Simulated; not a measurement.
BaSrO2: strain energy, fitted

BaSrO2, P4/mmm, a = 3.822 Å, c = 5.399 Å. The structure is a Materials Project entry; whether it is the stable form wasn't checked. The program: PBE, PAW, 420 eV, Γ-centred 8×8×6 mesh on 4 atoms, Gaussian smearing 0.02 eV; no spin polarisation. Series: equal strain along all axes, cell held, atoms fixed by symmetry; x is the strain in per cent. y is the free energy over the unstrained cell, V0 = 19.721 Å³/atom.

```
x (%) y (meV/atom)
 -4.5         99.46
 -3.0         41.83
 -1.5             ?
  0.0          0.00
  1.5          8.92
  3.0         33.90
  4.5         72.49
```

Q: Fit y = c2 x² + c3 x³ to the other rows, turn c2 into a modulus, and predict the missing energy.

A: Least squares on the rows shown. y = 4.2391 x² − 0.14791 x³. In eV per unit strain² c2 is 42.39; the stiffness is B for this strain (E = 9/2 B V0 ε², shape held): 2 × 42.39 × 160.2 / (9 × 19.721) = 77 GPa. At x = -1.5 the fit asked for gives 10.04 meV/atom. The run gave 9.91 meV/atom, so the fit is 0.13 meV/atom too high, within the rms miss on the fitted rows (0.21 meV/atom).

Timing: 14 of the runs behind this (inputs of 4 atoms) took 4.6 to 16 s of wall time each (median 10 s), on one thread of Arm Neoverse V1 or Arm Neoverse V2. The hosts were shared, and the program was a development build.
